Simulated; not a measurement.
## One cell of BaHCl at two levels

```
CELL_PARAMETERS angstrom
4.37777 0.00000 0.00000
0.00000 4.37777 0.00000
0.00000 0.00000 7.21126
ATOMIC_POSITIONS crystal
Cl 0.25000 0.25000 0.65260
Cl 0.75000 0.75000 0.34740
Ba 0.25000 0.25000 0.20910
Ba 0.75000 0.75000 0.79090
H 0.75000 0.25000 0.00000
H 0.25000 0.75000 0.00000
```

First run. Computed with plane-wave PAW DFT: PBE, 420 eV cutoff, 6×6×4 Γ-centred mesh, gaussian occupations of width 0.029 eV. Spin: none.

Second run. All energies were calculated with an electronic-structure code (HSE06; 420 eV; 3×3×2 Γ-centred mesh; gaussian occupations of width 0.029 eV). Spin: none. Both are single points on the same atoms.

Problem. How do the results differ?

Solution. The two runs give:

```
                  quantity     PBE   HSE06
      gap on the mesh (eV)    3.35    4.45
            pressure (GPa)     0.9     0.6
formation energy (eV/atom)  -1.619  -1.740
      largest force (eV/Å)    0.09    0.08
    Bader charge of Cl (e)   -0.80   -0.83
    Bader charge of Ba (e)   +1.48   +1.53
     Bader charge of H (e)   -0.67   -0.70
```

The gap opens by 1.10 eV, as exact exchange removes part of the self-interaction that lifts the filled states. The second level makes the bonding more ionic: Ba goes from +1.48 to +1.53 e.

Origin of the cell: a database entry at a slightly scaled volume.

Caveats: second run, an odd or shifted mesh can miss the band edges, so this level's true gap may be smaller; second run, hybrid functional on a coarse k mesh, so gap or metal on the mesh may not be true; second run, hybrid functional on a coarse k mesh; second run, the SCF threshold is loose for a stress; second run, the exchange threshold is loose for a stress; the cell is not relaxed; each run has its own k mesh, so differences hold the mesh's error too; formation energies are at zero smearing against the elements' usual phases under the same functional, gases as free molecules; pressure is positive in compression.

Cost: two timed runs behind this (inputs of 6 atoms) needed 34 s of wall time each, on 1 to 2 threads (processor not recorded). The program was a development build.
